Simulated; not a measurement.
# Sb: the effect of functional

Sb:

```
Sb
1.0
    -1.60746    1.60746    2.76513
     1.60746   -1.60746    2.76513
     1.60746    1.60746   -2.76513
Sb
1
Direct
  0.00000 0.00000 0.00000
```

This isn't the form of Sb at room conditions, which is rhombohedral.

The cell isn't the ideal one: volume scaled by 1.06.

Alike in all runs:

- Program: an electronic-structure code
- Task: single point
- Potentials or basis: all-electron LAPW, scalar-relativistic
- Cutoff: 176 eV (chosen from the basis error)
- Basis error allowed: 0.001 eV/atom
- k mesh: 12 × 12 × 12
- Occupations: fermi-dirac, width 0.05 eV
- Spin: no spin polarisation

| functional | pressure (GPa) |
| --- | --- |
| LDA | -5.4 |
| PBEsol | -4.4 |
| r2SCAN | ? |

Question: What does the run with functional r2SCAN give?

Answer: Pressure -2.2 GPa.

Run times: 3 timed runs behind this took 10 to 12 s of wall time each, on one thread of Intel Xeon Platinum 8488C (Sapphire Rapids). The hosts were shared, and the program was a development build.
